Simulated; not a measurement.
Wanted: the native input for a run.

```
Task                : single point
Functional          : PBEsol
Potentials or basis : built-in PAW
Cutoff              : 420 eV (not typed: the program's choice for these potentials)
k mesh              : 6 × 6 × 4
Occupations         : fermi-dirac, width 0.05 eV
Spin                : collinear spin, ferromagnetic start
Starting moments    : [0.0, 0.0, 0.0, 0.0, 3.0, 3.0] μB
Fixed moment        : 6 μB
```

The system is MnGaGe.

```xyz
6
Lattice="3.9460 0.0000 0.0000 0.0000 3.9460 0.0000 0.0000 0.0000 5.9109" Properties=species:S:1:pos:R:3 pbc="T T T"
Ge    1.9730    0.0000    4.2502
Ge    0.0000    1.9730    1.6606
Ga    1.9730    0.0000    1.7510
Ga    0.0000    1.9730    4.1599
Mn    1.9730    1.9730    0.0000
Mn    0.0000    0.0000    0.0000
```

The cell is a database's computed one.

These files were run (other wordings do the same):

input.yaml

```yaml
crystal:
  lattice:
    - [3.945957, 0.0, 0.0]
    - [0.0, 3.945957, 0.0]
    - [0.0, 0.0, 5.910882]
  atoms:
    - { symbol: Ge, position: [0.5, 0.0, 0.719053] }
    - { symbol: Ge, position: [0.0, 0.5, 0.280947] }
    - { symbol: Ga, position: [0.5, 0.0, 0.296227] }
    - { symbol: Ga, position: [0.0, 0.5, 0.703773] }
    - { symbol: Mn, position: [0.5, 0.5, 0.0], spin: 3.0 }
    - { symbol: Mn, position: [0.0, 0.0, 0.0], spin: 3.0 }
hamiltonian:
  xc: pbesol
  pseudopotentials: { kind: paw }
magnetization:
  spin_polarized: true
  initial_magnetization: 6.0
  spin_locking: { lock_magnetization: hard }
kpoints:
  mp_grid: { grid: [6, 6, 4] }
scf:
  occupations: { method: fermi_dirac, width: 0.05 }
  lower_state_search: "off"
output:
  forces: true
  stress: true
  eigenvalues: true
```

Potentials or basis: built-in PAW.

The run is started by

```console
$ dft run input.yaml --threads 2 --pin off --max-ram 5632MiB --backend cpu --events-out ev --progress --plain --runs-dir out
```

It gave:

```
Pressure        : -0.7 GPa
Largest force   : 0.041 eV/Å
Net moment      : 6.00 μB per cell
Absolute moment : 6.36 μB per cell
Site moments    : Ge -0.04; Ga -0.00; Mn +2.89 μB
```

Caveat: the total moment is fixed, so each spin has its own Fermi level; the PAW data sets come from PBE, with cores solved anew for the run's functional, which leaves a small shift of forces and pressure; the thresholds are loose for stress.

Wall time 13 s on 2 threads of Arm Neoverse V2, on a shared host, peak memory 0.54 GiB.
